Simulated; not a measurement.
Bands of B2W

```xyz
3
Lattice="3.0224 0.0000 0.0000 -1.5112 2.6175 0.0000 0.0000 0.0000 3.3820" Properties=species:S:1:pos:R:3 pbc="T T T"
B     0.0000    1.7450    1.6910
B     1.5112    0.8725    1.6910
W     0.0000    0.0000    0.0000
```

Atoms are numbered in the order listed.

Conventional cell: a = 3.022 Å, b = 3.022 Å, c = 3.382 Å, α = 90.00°, β = 90.00°, γ = 120.00°. Around B (atom 1) lie 3 B at 1.74 Å. W (atom 3) has 12 B at 2.43 Å as nearest neighbours.

The cell is the one relaxed in the Materials Project (mp-10144), not relaxed further here; entries there can be hypothetical.

No spin–orbit coupling, which matters for the heavy atoms here.

The calculation used DFT, PBE, all-electron LAPW, scalar-relativistic.

Sampling and basis: a Γ-centred 13×13×10 k mesh, Fermi–Dirac smearing of 0.05 eV, basis error target 1 meV/atom, no spin polarisation.

Points in fractions of the reciprocal vectors of this cell: Γ (0, 0, 0), M (0.5, 0, 0), K (0.333, 0.333, 0), A (0, 0, 0.5), L (0.5, 0, 0.5), H (0.333, 0.333, 0.5). The path joins them by straight lines in the order Γ–M–K–Γ–A–L–H–A–L; legs that retrace an earlier one aren't tabulated. Energies are in eV from the Fermi level.

Task: Is there a gap?

Result: none: bands cross the Fermi level, a metal.

Task: List the levels between -5 and 4 eV at the symmetry points.

Result: 
Γ: -4.73 (×2), -4.39, 0.51 (×2), 2.28 (×2)
M: -4.70, -0.54, 1.15, 2.20, 2.78
K: -4.81 (×2), -0.76 (×2), 0.75
A: -2.14 (×2), -2.10 (×2), -2.09 (×2), -0.90
L: -4.49, 0.78, 2.48, 3.49
H: 1.10, 3.16

Time and hardware: the run behind this (3 atoms in its input) needed 41 s (wall time) on one thread (processor not recorded). Command: `dft run input.yaml --threads 1 --pin off --max-ram 3072MiB --backend cpu --events-out ev --progress --plain --runs-dir out`. The program was a development build.
